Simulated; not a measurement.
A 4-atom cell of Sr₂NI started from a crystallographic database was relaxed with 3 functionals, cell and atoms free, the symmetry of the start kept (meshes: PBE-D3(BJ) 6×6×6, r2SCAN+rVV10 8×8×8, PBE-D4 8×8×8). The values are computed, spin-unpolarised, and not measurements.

The r2SCAN+rVV10 result:
```xyz
4
Lattice="1.9971 1.1531 7.6944 -1.9971 1.1531 7.6944 0.0000 -2.3061 7.6944" Properties=species:S:1:pos:R:3 pbc="T T T"
Sr    0.0000    0.0000    5.1583
Sr    0.0000    0.0000   17.9250
I     0.0000    0.0000    0.0000
N     0.0000    0.0000   11.5416
```

Space group R-3m (No. 166), trigonal; a = 3.994 Å, c = 23.083 Å in the conventional setting, 26.58 Å³ an atom. Around Sr lie 3 N at 2.65 Å and 3 I at 3.43 Å; around I lie 6 Sr at 3.43 Å; around N lie 6 Sr at 2.65 Å.

Question: How does the cell change with PBE-D3(BJ)?

Answer: a = 3.974 Å, c = 23.093 Å; the volume differs by -1.0 % from r2SCAN+rVV10's. Around Sr lie 3 N at 2.64 Å and 3 I at 3.42 Å; around I lie 6 Sr at 3.42 Å; around N lie 6 Sr at 2.64 Å.

Question: What lattice does PBE-D4 give?

Answer: a = 3.984 Å, c = 23.175 Å; the volume differs by -0.1 % from r2SCAN+rVV10's. Sr has 3 N at 2.65 Å and 3 I at 3.43 Å; I has 6 Sr at 3.43 Å; N has 6 Sr at 2.65 Å.

Wall-clock times with 4 atoms in the input: PBE band structure, 15 s; PBE-D4 relaxation, 64 s; PBE-D3(BJ) relaxation, 66 s; r2SCAN+rVV10 relaxation, 2.7 min. They ran on 2 threads of Arm Neoverse N1. Each time covers all that its run computed. The hosts were shared, so the times are rough. The program was a development build.
